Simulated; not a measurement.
AlN: a jump of Bi

Theory: DFT PBE, scalar-relativistic, plane waves, PAW. Run with 420 eV cutoff, 2×2×2 k-mesh, shifted by half a step, Gaussian smearing of 0.02 eV, no spin polarisation.

In a supercell of 32 host sites, Bi trades places with a neighbouring N vacancy, moving 2.73 Å between the relaxed ends. Climbing-image nudged elastic band at fixed cell with images 0 (start) to 6 (end), the path measured over all atoms, converged to 0.05 eV/Å; the order of the saddle wasn't checked, and the small cell leaves errors of about a tenth of an eV.

A cell with an odd number of electrons and no spin polarisation is a metal by construction and may be lower with spin. Spin-orbit coupling is left out, which matters for the bands and energies of heavy elements.

Start:

```xyz
31
Lattice="-4.4032 -4.4032 4.4032 4.4032 -4.4032 -4.4032 4.4032 4.4032 4.4032" Properties=species:S:1:pos:R:3 pbc="T T T"
Al    2.5076    1.9334    4.1171
Al   -0.0775   -0.0332   -0.0483
Al    4.1662   -2.4386    2.4642
Al    2.5830   -4.0218   -1.8014
Al    4.4178   -2.1869   -2.0714
Al   -2.2684   -2.1709    4.4085
Al    0.0759   -0.0159    4.4718
Al    4.4823    2.1277    2.1274
Al    2.1684   -2.2791    4.3549
Al    0.0307   -4.4699    0.0053
Al    2.1857   -2.1257    0.0686
Al    4.1350    0.3060   -0.2860
Al    2.1538   -4.4510    2.1996
Al   -2.2365   -4.4136    2.1467
Al   -0.0738   -2.1225    2.1274
Al    2.1912   -0.0349    2.1467
Bi    5.6406   -0.9641    1.1152
N     3.2247   -1.0866    3.3532
N     1.0803   -3.2223   -0.9641
N     3.2103   -1.0603   -1.1308
N     1.0442   -5.5606    1.1299
N     3.2496   -3.3552    1.0995
N     3.3955    3.2548    3.1397
N     1.1630   -1.1717    5.4907
N    -1.0402   -3.3938    1.0920
N     1.0298   -1.0386    1.0875
N     3.2110    1.1614    1.0920
N     1.0532   -3.2093    3.1397
N    -3.2882   -3.3801    3.3532
N    -1.0207   -1.1213    3.4390
N     1.1413    1.0087    3.2724
```

Atom 17 jumps to (7.568, 0.963, 1.115) Å.

Q: Give the energy along the band and the structure at its top.

A:
| image | path (Å) | E − E(0) (eV) | Bi x (Å) | Bi y (Å) | Bi z (Å) | force on Bi (eV/Å) |
| --- | --- | --- | --- | --- | --- | --- |
| 0 | 0.00 | 0.000 | 5.641 | -0.964 | 1.115 | 0.01 |
| 1 | 0.89 | 0.477 | 5.902 | -0.703 | 1.203 | 0.31 |
| 2 | 1.78 | 0.958 | 6.111 | -0.494 | 1.359 | 0.15 |
| 3 | 2.68 | 1.526 | 6.605 | 0.000 | 1.362 | 0.00 |
| 4 | 3.57 | 0.958 | 7.098 | 0.493 | 1.359 | 0.15 |
| 5 | 4.46 | 0.482 | 7.306 | 0.701 | 1.204 | 0.31 |
| 6 | 5.35 | 0.000 | 7.568 | 0.963 | 1.115 | 0.02 |

Barrier 1.53 eV. Image 3:
```xyz
31
Lattice="-4.4032 -4.4032 4.4032 4.4032 -4.4032 -4.4032 4.4032 4.4032 4.4032" Properties=species:S:1:pos:R:3 pbc="T T T"
Al    2.2374    2.2394    4.2129
Al   -0.0377   -0.0359   -0.1904
Al    4.4550   -2.1498    2.1253
Al    2.2016   -4.4032   -0.4960
Al    4.3513   -2.2535   -2.2778
Al   -2.1753   -2.4282    4.4165
Al    0.2266   -0.0263    4.4166
Al    4.5047    2.1001    2.0935
Al    2.1657   -2.2393    4.2128
Al   -0.2266   -4.3769    0.0134
Al    2.1753   -1.9750    0.0134
Al    4.4410    0.0358   -0.1903
Al    2.2016   -4.4032    2.1644
Al   -2.2016   -4.4032    2.1486
Al   -0.1015   -2.1001    2.0935
Al    2.2016    0.0000    2.1486
Bi    6.6049    0.0001    1.3624
N     3.2707   -1.1036    3.2159
N     0.9144   -3.1160   -0.7787
N     3.3052   -1.0691   -1.1873
N     1.1461   -5.4587    0.9074
N     3.2570   -3.3478    0.9073
N     3.3637    3.2411    3.0341
N     1.2400   -1.1554    5.4734
N    -1.2400   -3.2477    1.0703
N     1.0461   -0.9615    1.0703
N     3.3570    0.9615    1.0703
N     1.0395   -3.2410    3.0341
N    -3.3052   -3.3340    3.2159
N    -0.9144   -1.2871    3.6244
N     1.1324    1.1036    3.2159
```

Cost: 1 run of about 15 core-minutes, on Arm Neoverse V2 (shared hosts).